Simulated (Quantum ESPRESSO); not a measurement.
LaAg under changes of volume

One of the cells (26.579 Å³/atom); the others are scaled copies at fixed shape and fractional positions:

```
La Ag
1.0
     3.76000    0.00000    0.00000
     0.00000    3.76000    0.00000
     0.00000    0.00000    3.76000
La Ag
1 1
Direct
  0.50000 0.50000 0.50000
  0.00000 0.00000 0.00000
```

```yaml
Program: Quantum ESPRESSO 7.5
Functional: r2SCAN
Potentials_or_basis: SG15 PBE 1.2
Cutoff: 952 eV
Density_cutoff: 3810 eV
k_mesh: 5 × 5 × 5
Occupations: fermi-dirac, width 0.05 eV
Spin: no spin polarisation
```

```csv
volume (Å³/atom),energy over the lowest point (meV/atom),pressure (GPa)
24.984,59.73,7.5
25.516,38.06,5.8
26.047,21.83,4.2
26.579,?,?
27.110,3.29,1.6
27.642,0.00,0.5
28.173,0.20,-0.6
```

Task: What does the run at 26.579 Å³/atom give?

Result: Energy over the lowest point 10.42 meV/atom; pressure 2.8 GPa.

Worked out: A Birch-Murnaghan fit of order 3 (a polynomial in V^(-2/3)) to the other rows has its minimum at 27.87 Å³/atom with B0 = V·E''(V) = 52 GPa and B' = 4.8. It gives 10.39 meV/atom at 26.579 Å³/atom, against the run's 10.42, and -dE/dV = 2.8 GPa, against 2.8.

Energies are extrapolated to zero smearing.

Caveats: the potentials were made for another functional, which shifts forces and pressure.

Run times: 7 timed runs behind this (r2SCAN single point; inputs of 2 atoms) needed 1.9 to 2.1 min of wall time each (median 2.1 min), on 2 MPI ranks of Arm Neoverse V2. Launch command: `OMP_NUM_THREADS=1 mpirun -n 2 pw.x -nk 2 -in pw.in > pw.out`. The hosts were shared with other jobs, which can slow a run.
